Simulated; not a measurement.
## BaO: how the free axis answers a strain

BaO, Fm-3m, a = 5.574 Å. The program: PBE, PAW, 420 eV, Γ-centred 8×8×6 mesh on 4 atoms, Gaussian smearing 0.02 eV; no spin polarisation. Series: uniaxial strain along c, with a, b and atoms relaxed; x is the strain in per cent. The axes a, b, c are those of the computed cell (3.941, 3.941, 5.574 Å), along [1 1 0], [-1 1 0], [0 0 1] of the cell named above. y is the change of a in per cent of 3.941 Å.

```
x (%) y (%)
 -3.0      ?
 -2.0   0.59
 -1.0   0.28
  0.0   0.00
  1.0  -0.28
  2.0  -0.54
  3.0  -0.79
```

**Question.** Fit y = c1 x + c2 x² to the other rows, say what c1 measures, and predict the missing y.

**Answer.** Least squares on the rows shown. y = −0.2818 x + 0.006071 x². So −c1 = 0.282 is Poisson's ratio for this pair of axes. At x = -3.0 the fit asked for gives 0.90 %. The run gave 0.92 %, so the fit is 0.02 % too low, a small miss on the scale of the series.

Cost: 14 of the runs behind this (inputs of 4 atoms) needed 13 to 60 s of wall time each (median 30 s), on one thread (processor not recorded). The program was a development build.
